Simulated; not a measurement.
# Stress against strain in CaF$_{2}$

```yaml
crystal:
  lattice:
    - [0.00000, 2.73125, 2.73125]
    - [2.73125, 0.00000, 2.73125]
    - [2.73125, 2.73125, 0.00000]
  atoms:
    - { symbol: Ca, position: [0.00000, 0.00000, 0.00000] }
    - { symbol: F, position: [0.25000, 0.25000, 0.25000] }
    - { symbol: F, position: [0.75000, 0.75000, 0.75000] }
```

Atom numbers follow the list: Ca1, F2, F3.

The cell is COD entry 5000222, as deposited and not checked against the literature; nothing was relaxed.

Level of theory: DFT, PBEsol, all-electron LAPW, scalar-relativistic.

Numerical set-up: a Γ-centred 8×8×8 k mesh, Fermi–Dirac smearing of 0.02 eV, basis error target 1 meV/atom, no spin polarisation.

The strain is applied along the Cartesian axes of the cell as listed (the other components stay zero). Fractional coordinates are held (clamped ions).

σ is the change of stress from the unstrained cell, whose pressure is -1.91 GPa (positive in compression); in σ tension is positive, so slopes are stress–strain coefficients at that pressure.

Only quantities that a quadratic follows smoothly over the whole series are listed; rougher ones are left out.

```tsv
εxx = εyy	σzz (GPa)	σxx (GPa)
-0.0300	-2.92	-6.73
-0.0200	-1.81	-4.27
-0.0100	-0.84	-2.04
0.0000	0.00	0.00
0.0100	0.72	1.85
0.0300	1.85	5.07
```

(1) Fit the series and read off the stiffness at zero strain.

(2) One run, at εxx = εyy = 0.0200, is withheld. Predict its row.

Answers

(1) Least-squares fits y = p0 + p1 x + p2 x² to the rows give σzz (GPa): p1 = 79.2, p2 = -590; σxx (GPa): p1 = 196, p2 = -920. So 2 C12 = 79 GPa and C11 + C12 = 196 GPa.

(2) The fits give 1.35, 3.56; the run gave 1.33, 3.54.

Timing: 7 timed runs behind this (inputs of 3 atoms) took 11 to 19 s of wall time each (median 16 s), on one thread of Arm Neoverse V1 or Intel Xeon Platinum 8488C (Sapphire Rapids). Launch command: `dft run input.yaml --threads 1 --pin off --max-ram 6144MiB --backend cpu --events-out ev --progress --plain --runs-dir out`. The hosts were shared with other jobs. The program was a development build.
